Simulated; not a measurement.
# Ga$_{2}$Cu: frozen-core PAW against all-electron methods

```xyz
3
Lattice="2.8300 0.0000 0.0000 0.0000 2.8300 0.0000 0.0000 0.0000 5.8390" Properties=species:S:1:pos:R:3 pbc="T T T"
Ga    1.4150    1.4150    1.7225
Ga    1.4150    1.4150    4.1165
Cu    0.0000    0.0000    0.0000
```

Atoms are numbered in the order listed.

The cell is COD entry 1524302, as deposited and not checked against the literature; nothing was relaxed.

Methods: DFT, PBE, PAW with the program's default frozen-core files, scalar-relativistic; DFT, PBE, all-electron PAW with datasets made for the crystal, scalar-relativistic; DFT, PBE, all-electron LAPW, scalar-relativistic.

For PAW: a Γ-centred 14×14×7 k mesh, Fermi–Dirac smearing of 0.08 eV, cutoff 420 eV, no spin polarisation. The crystal-made all-electron datasets (AE datasets) take a cutoff of 320 eV at this cell. LAPW targets a basis error of 1 meV/atom. The runs share mesh, smearing and spin set-up. Plane-wave (PAW) pressures include the program's estimate of the Pulay term.

Stress and pressure are positive in compression.

Levels count from the Fermi level.

| quantity | PAW | AE datasets | LAPW |
| --- | --- | --- | --- |
| pressure (GPa) | 1.38 | 1.40 | 1.41 |
| stress xx (GPa) | 0.05 | 0.08 | 0.08 |
| stress zz (GPa) | 4.03 | 4.05 | 4.05 |
| force on Ga1, z (eV/Å) | -0.981 | -0.980 | -0.980 |
| highest filled level at X (eV) | -0.808 | -0.806 | -0.806 |
| lowest empty level at X (eV) | 1.818 | 1.817 | 1.817 |
| highest filled level at A (eV) | -0.866 | -0.866 | -0.866 |
| lowest empty level at A (eV) | 0.066 | 0.066 | 0.066 |

PAW's pressure differs from the LAPW value by -0.03 GPa. Datasets made for the crystal and LAPW share parts of one code, so their agreement isn't an independent check.

Cost: 3 timed runs behind this (inputs of 3 atoms) needed 28 s to 2 min of wall time each, on one thread of Arm Neoverse V2. Launch command: `dft run input.yaml --threads 1 --pin off --max-ram 3072MiB --backend cpu --events-out ev --progress --plain --runs-dir out`. The hosts were shared, and the program was a development build.
